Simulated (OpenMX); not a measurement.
Here is an OpenMX 3.8.5 calculation.

Contents of TiPd.dat:

```
System.CurrrentDirectory             ./
System.Name                          TiPd
DATA.PATH                            ./DFT_DATA13
level.of.stdout                      1
level.of.fileout                     0
Species.Number                       2
<Definition.of.Atomic.Species
  Pd  Pd7.0-s3p2d2           Pd_PBE13
  Ti  Ti7.0-s3p2d2           Ti_PBE13
Definition.of.Atomic.Species>

Atoms.Number                         2
Atoms.SpeciesAndCoordinates.Unit     FRAC
<Atoms.SpeciesAndCoordinates
    1  Pd    0.0000000000    0.0000000000    0.0000000000   8.000  8.000
    2  Ti    0.5000000000    0.5000000000    0.5000000000   6.000  6.000
Atoms.SpeciesAndCoordinates>

Atoms.UnitVectors.Unit               Ang
<Atoms.UnitVectors
     3.1800000000    0.0000000000    0.0000000000
     0.0000000000    3.1800000000    0.0000000000
     0.0000000000    0.0000000000    3.1800000000
Atoms.UnitVectors>

scf.XcType                           GGA-PBE
scf.SpinPolarization                 off
scf.ElectronicTemperature            580.226
scf.energycutoff                     400.0
scf.maxIter                          100
scf.EigenvalueSolver                 band
scf.Kgrid                            7 7 7
scf.Mixing.Type                      rmm-diisk
scf.Init.Mixing.Weight               0.05
scf.Min.Mixing.Weight                0.001
scf.Max.Mixing.Weight                0.3
scf.Mixing.History                   25
scf.Mixing.StartPulay                8
scf.criterion                        1.0e-8
scf.stress.tensor                    on
MD.Type                              nomd
```

Potentials or basis: OpenMX 2013 PBE set, Pd7.0-s3p2d2, Ti7.0-s3p2d2, grid cutoff 400 Ry.

Command:

```sh
$ openmx TiPd.dat -nt 1 > TiPd.std
```

(1) What does it give for the band gap on the k mesh?

(2) Estimate the pressure.

## Answers

(1) none (metal or under the smearing width).

(2) -0.2 GPa.

Caveat: the basis of atomic orbitals isn't converged, which shifts pressures, moduli and gaps.

Cost: the PBE single point behind this (2 atoms in its input) took 90 s of wall time on one thread of Arm Neoverse V2. The host was shared with other jobs, which can slow a run.
